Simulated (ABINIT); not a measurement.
A run of ABINIT 10.8.3 (patched build) is set up as follows.

The input run.abi:

```
pp_dirpath "./"
pseudos "15_P_5_1.8_1.9_pbe_n_v1.0.psp8, 13_Al_3_1.9_1.9_pbe_n_v1.0.psp8"

acell 3.8544390642 3.8544390642 3.8544390642 Angstrom
rprim
     0.0000000000     0.7071067812     0.7071067812
     0.7071067812     0.0000000000     0.7071067812
     0.7071067812     0.7071067812     0.0000000000
ntypat 2
znucl 15 13
natom 2
typat 1 2
xred
     0.7500000000     0.7500000000     0.7500000000
     0.0000000000     0.0000000000     0.0000000000

ecut 14.0

kptopt 1
ngkpt 8 8 8
nshiftk 1
shiftk 0.0 0.0 0.0

ixc 41
hyb_mixing 0.1211
fockdownsampling 2 2 2

nband 8
occopt 3
tsmear 0.00183747

nstep 60
toldfe 1.0e-7

iomode 3
prtwf 0
prtden 0
prteig 0
prtebands 0
enunit 2
```

Potentials or basis: SPMS NC PBE v1.0.

Command:

```bash
$ mpirun --bind-to none -np 4 abinit run.abi > log 2>&1
```

Question: Estimate the band gap on the k mesh.

Answer: 2.25 eV, indirect (least direct gap 4.15 eV).

**What was measured.**

From a printed reference work, data compilation, for a bulk crystal of AlP at 4.2 K: band gap 2.505 eV (indirect).

A measured gap of AlP is 2.505 eV (indirect; 4.2 K; a printed reference work, data compilation); the calculated 2.25 eV misses it by -0.25 eV. The value is that of PBE-EpsX on a finite k mesh, which can miss the band edges, without temperature or zero-point motion.

Timing: a run of the PBE-EpsX single point behind this (2 atoms in its input) needed 5.2 min (wall time) on 4 MPI ranks of Arm Neoverse V1. The host was shared with other jobs.
